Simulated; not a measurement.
# YSi (CrB type): a single-point run

The task is a single-point run on YSi (CrB type). The structure is shown as the input types it.

Program: an electronic-structure code. Level of theory: DFT PBEsol, scalar-relativistic, plane waves, PAW. These are calculated values, not measurements.

**Experimental background.**

The structural and Fermi-surface data come from a crystal pulled by the Czochralski method from a melt slightly rich in silicon [1]. The room-temperature cell edges, refined by the Rietveld method from X-ray diffraction of crushed crystal, are 4.260 Å (a), 10.530 Å (b) and 3.830 Å (c), with Y and Si both on 4c sites [1]. This is the standard setting of Cmcm, with b the long axis. Thermal expansion makes these lengths larger than those of a static lattice, on average by roughly 0.1–0.2 %; zero-point motion adds a smaller expansion.

De Haas–van Alphen oscillations in the magnetization at 2 K show a pocket, α, for fields along all three principal axes, with frequencies of 21 T along [100], 36 T along [010] and 34 T along [001] [1]. Two further frequencies, 61 T (β) and 295 T (γ), appear only for the field along [010], which the source takes as a sign of an anisotropic Fermi surface [1]. All these orbits are small: even γ encloses only about 1 % of the area (2π)²/ac. The calculated frequencies will therefore be sensitive to small shifts of the bands or the Fermi level, and to the choice between a room-temperature and a low-temperature cell.

Cyclotron masses were obtained by fitting the thermal damping of the oscillations with the Lifshitz–Kosevich expression. For α they are 0.069 ± 0.001 mₑ with the field along [100] and 0.096 ± 0.004 mₑ along [001]; along [010], β has 0.097 ± 0.002 mₑ and γ 0.162 ± 0.002 mₑ [1]. Electron–phonon coupling by itself raises such masses above the bare band masses, yet the source's calculated masses for α along [100] (0.082 mₑ) and for β (0.162 mₑ) are larger than the measured ones, so the differences between measurement and calculation can't be read simply as that coupling [1].

Sources

[1] "Fermi surface studies of a non-trivial topological compound YSi" (2021, arXiv:2102.04113)

The runs below aren't set against these values.

## Step 1: The system as given

It takes space group Cmcm (No. 63, orthorhombic). The conventional cell has a = 4.234 Å, b = 10.469 Å, c = 3.800 Å, α = 90.00°, β = 90.00°, γ = 90.00°. Y (site symmetry m2m) has 7 Si at 2.92 to 3.10 Å as nearest neighbours. Si (site symmetry m2m) has 2 Si at 2.48 Å and 7 Y at 2.92 to 3.10 Å as nearest neighbours.

As a file:

```
Y Si
1.0
     2.11677   -5.23438    0.00000
     2.11677    5.23438    0.00000
     0.00000    0.00000    3.80005
Y Si
2 2
Direct
  0.85926 0.14074 0.25000
  0.14074 0.85926 0.75000
  0.57599 0.42401 0.25000
  0.42401 0.57599 0.75000
```

## Step 2: Running it

input.yaml reads:

```yaml
crystal:
  lattice:
    - [2.1167717456, -5.2343844046, 0.0]
    - [2.1167717456, 5.2343844046, 0.0]
    - [0.0, 0.0, 3.8000523625]
  atoms:
    - { symbol: "Y", position: [0.8592574897, 0.1407425103, 0.25] }
    - { symbol: "Y", position: [0.1407425103, 0.8592574897, 0.75] }
    - { symbol: Si, position: [0.5759909626, 0.4240090374, 0.25] }
    - { symbol: Si, position: [0.4240090374, 0.5759909626, 0.75] }
basis:
  ecutwfc: 420
  ecutrho_ratio: 4
kpoints:
  mp_grid: { grid: [0, 8, 8] }
hamiltonian:
  xc: pbesol
scf:
  occupations: { method: gaussian, width: 0.05 }
  max_iter: 50
output:
  forces: true
  stress: true
```

Run with:

```
$ dft run input.yaml --threads 4 --pin off --max-ram 4096MiB --backend cpu --events-out ev --progress --plain --runs-dir out
```

**Question.** How will this run end, and is anything wrong with its input?

The program refused the input before any cycle. It says: «invalid value for `kpoints.mp_grid.grid`: each dimension must be in 1..=255»

In the input, kpoints.mp_grid.grid is [0, 8, 8]. The mesh can't be built from what was typed.

Remedy: set kpoints.mp_grid.grid to [8, 8, 8].
